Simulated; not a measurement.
# ZnCu2GeS4: do the settings matter for the field gradients?

This input was run with an electronic-structure code:

```yaml
crystal:
  lattice:
    - [7.4029556, 0.0, 0.0]
    - [0.0, 6.4698406, 0.0]
    - [0.0, 0.0, 6.1520829]
  atoms:
    - { symbol: Zn, position: [0.5, 0.15675728, 0.99938771] }
    - { symbol: Zn, position: [0.0, 0.84324272, 0.49938771] }
    - { symbol: Cu, position: [0.74636144, 0.32754561, 0.50603672] }
    - { symbol: Cu, position: [0.25363856, 0.32754561, 0.50603672] }
    - { symbol: Cu, position: [0.75363856, 0.67245439, 0.00603672] }
    - { symbol: Cu, position: [0.24636144, 0.67245439, 0.00603672] }
    - { symbol: Ge, position: [0.5, 0.83060837, 0.500319] }
    - { symbol: Ge, position: [0.0, 0.16939163, 0.000319] }
    - { symbol: S, position: [0.5, 0.82177569, 0.86656234] }
    - { symbol: S, position: [0.0, 0.17822431, 0.36656234] }
    - { symbol: S, position: [0.5, 0.15736978, 0.378945] }
    - { symbol: S, position: [0.0, 0.84263022, 0.878945] }
    - { symbol: S, position: [0.75495252, 0.33925169, 0.87585625] }
    - { symbol: S, position: [0.24504748, 0.33925169, 0.87585625] }
    - { symbol: S, position: [0.74504748, 0.66074831, 0.37585625] }
    - { symbol: S, position: [0.25495252, 0.66074831, 0.37585625] }
kpoints:
  mp_grid: { grid: [4, 5, 5] }
scf:
  occupations: { method: methfessel_paxton, width: 0.15 }
hamiltonian:
  xc: pbe
  pseudopotentials: { kind: paw }
output:
  forces: true
  stress: true
  populations: true
  efg:
    quadrupole_moments_barn: { Zn: 0.122, Cu: -0.22, Ge: -0.196, S: -0.0694 }
    contact_densities: true
basis:
  ecutrho_ratio: 8
```

```sh
dft run input.yaml --threads 1 --pin off --max-ram 3072MiB --backend cpu --events-out ev --progress --plain --runs-dir out
```

It converged. Of its output the block on the nuclei alone is shown, without the SCF iterations, energies, forces and stress (one atom of each set):

```
--- PAW observables at the nuclei: V_zz in 10²¹ V/m², potentials from the cell's mean, atoms counted from 1 ---
  atom   1  Zn V_zz =    +0.982539   η = 0.4746   by run symmetry: allowed   C_q = +2.8984 MHz
            electrostatic potential = -3942.403629 V   contact ρ = 166605.085492 e/Å³
  atom   3  Cu V_zz =    -1.868271   η = 0.5315   by run symmetry: allowed   C_q = +9.9384 MHz
            electrostatic potential = -3755.320349 V   contact ρ = 147550.446742 e/Å³
  atom   7  Ge V_zz =    +0.772860   η = 0.2126   by run symmetry: allowed   C_q = -3.6628 MHz
            electrostatic potential = -4319.960450 V   contact ρ = 210247.642474 e/Å³
  atom   9  S  V_zz =   +12.789567   η = 0.3329   by run symmetry: allowed   C_q = -21.4620 MHz
            electrostatic potential = -1633.562253 V   contact ρ = 19766.289110 e/Å³
  atom  11  S  V_zz =   +11.876017   η = 0.4929   by run symmetry: allowed   C_q = -19.9290 MHz
            electrostatic potential = -1633.547771 V   contact ρ = 19766.326616 e/Å³
  atom  13  S  V_zz =   +11.475869   η = 0.2811   by run symmetry: allowed   C_q = -19.2575 MHz
            electrostatic potential = -1633.492095 V   contact ρ = 19766.633261 e/Å³
```

Question: Can these gradients be trusted, and how do they compare with a run on standard settings?

Answer: They agree with the standard run. Against the standard input the change is `basis.ecutrho_ratio`: not typed → 8; `scf.occupations.method`: fermi_dirac → methfessel_paxton; `scf.occupations.width`: 0.02 → 0.15. A site carries the number of its first atom; V_zz in 10²¹ V/m².

```
site  V_zz standard  η standard  V_zz here  η here
  Zn           0.98        0.48       0.98    0.47
  Cu          -1.87        0.53      -1.87    0.53
  Ge           0.77        0.21       0.77    0.21
  S9          12.79        0.33      12.79    0.33
 S11          11.88        0.49      11.88    0.49
 S13          11.48        0.28      11.48    0.28
```

No V_zz moves by more than 0.01. SCF iterations: 8 and 8.

On the reference run: With a gap of 0.6 eV on this mesh, small gradients can still move by 0.1 × 10²¹ V/m² or more as the k-mesh gets denser.

Run times: two timed runs behind this (inputs of 16 atoms) took 1.7 min of wall time each, on one thread of Intel Xeon Platinum 8488C (Sapphire Rapids). The hosts were shared, so the times are rough. The program was a development build.
